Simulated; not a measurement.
Density of states of CoSn (P6/mmm, a = 5.297 Å, b = 5.297 Å, c = 4.230 Å, α = 90.00°, β = 90.00°, γ = 120.00°), in states per eV and primitive cell, averaged over bins of 0.5 eV. Level of theory: DFT PBE, scalar-relativistic, plane waves, PAW.

Settings: cutoff 420 eV, Γ-centred mesh 12×12×8 on the computed 6-atom cell, Gaussian smearing of 0.10 eV; no spin polarisation.

The cell is relaxed at this level. The states (both spins) are summed by tetrahedra on a 18×18×12 mesh at the self-consistent density. Energies are bin centres; the table starts no lower than −8 eV and ends at 6 eV, or lower where the solved bands end.

It is a metal at this level.

```csv
E − E_F (eV),total,Co 3d,Sn 5p,Sn 5s,Co 4s
-7.80,1.98,0.10,0.36,1.26,0.22
-7.30,1.95,0.18,0.29,1.34,0.11
-6.80,1.54,0.19,0.18,1.08,0.07
-6.30,0.49,0.07,0.08,0.30,0.03
-5.80,0.65,0.09,0.22,0.23,0.10
-5.30,0.85,0.09,0.44,0.14,0.15
-4.80,1.97,0.35,1.15,0.19,0.24
-4.30,2.27,0.47,1.35,0.16,0.24
-3.80,2.89,0.90,1.46,0.24,0.24
-3.30,3.93,1.85,1.60,0.21,0.21
-2.80,5.50,3.17,1.95,0.15,0.14
-2.30,6.97,4.53,2.09,0.07,0.13
-1.80,11.71,9.55,1.75,0.07,0.08
-1.30,7.78,6.85,0.66,0.02,0.03
-0.80,7.49,7.02,0.20,0.06,0.08
-0.30,13.92,12.82,0.66,0.18,0.07
0.20,2.66,1.72,0.74,0.10,0.04
0.70,4.75,3.12,1.29,0.22,0.03
1.20,3.39,1.71,1.24,0.27,0.07
1.70,2.32,0.89,1.01,0.25,0.08
2.20,2.20,0.67,1.00,0.34,0.09
2.70,2.33,0.54,1.15,0.37,0.15
3.20,2.61,0.48,1.30,0.35,0.25
3.70,2.74,0.42,1.48,0.24,0.30
4.20,3.10,0.38,1.63,0.18,0.48
4.70,3.35,0.31,1.78,0.18,0.56
5.20,2.26,0.19,1.17,0.09,0.43
5.70,2.36,0.15,0.91,0.10,0.61
```

The columns after the total are the main Löwdin projections on the occupied valence shells of the potentials; 2 others are left out. The rest of the total lies in those, in shells that are empty in the free atom, which aren't projected, and between the atoms.

A ferromagnetic start lost its moments in a first run, so spin was left out; other magnetic orders weren't tried.

Whether CoSn exists in this form wasn't checked.

Cost: 3 timed runs behind this (inputs of 2 to 6 atoms) took 6.6 s to 2 min of wall time each, on one thread of AMD EPYC 7R32 (Zen 2), where recorded. Among them: PBE single point, 2 min. Launch command of the longest: `dft run input.yaml --threads 1 --pin off --max-ram 2560MiB --backend cpu --events-out ev --progress --plain --runs-dir out`. Some hosts were shared with other jobs. The program was a development build.
